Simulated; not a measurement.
Crystal: CuF2.

```
CELL_PARAMETERS angstrom
-1.86640 1.86640 5.96693
1.86640 -1.86640 5.96693
1.86640 1.86640 -5.96693
ATOMIC_POSITIONS crystal
Cu 0.00000 0.00000 0.00000
F 0.00000 0.50000 0.50000
F 0.50000 0.00000 0.50000
```

The cell comes from a database or a generator and needn't be the stable form of this composition.

Base run:

```yaml
Program: an electronic-structure code
Functional: PBEsol
Potentials_or_basis: built-in PAW
Cutoff: "420 eV (not typed: the program's choice for these potentials)"
k_mesh: 10 × 10 × 10
Occupations: fermi-dirac, width 0.05 eV
Spin: no spin polarisation
Hubbard_terms: Cu d U = 1 eV
```

Its results: band gap on the k mesh none (metal or under the smearing width); pressure -1.1 GPa.

Task: The run is repeated on the same cell with these changes: hubbard terms from Cu d U = 1 eV to Cu d U = 5 eV. What comes out?

Result: Band gap on the k mesh none (metal or under the smearing width); pressure -0.7 GPa.

Caveats: an odd number of electrons without spin polarisation forces a metal; a magnetic or distorted state may lie lower; the run has no spin polarisation; U without spin polarisation on a metal has little footing; the PAW data sets come from PBE, with cores solved anew for the run's functional, which leaves a small shift of forces and pressure.

Of two timed runs behind this (PBEsol+U band structure; inputs of 3 atoms), the shorter took 27 s of wall time and the longer 28 s, on 2 threads of Intel Xeon at 2.5 GHz (Skylake/Cascade Lake). Launch command: `dft run input.yaml --threads 2 --pin off --max-ram 5632MiB --backend cpu --events-out ev --progress --plain --runs-dir out`. The hosts were shared, and the program was a development build.
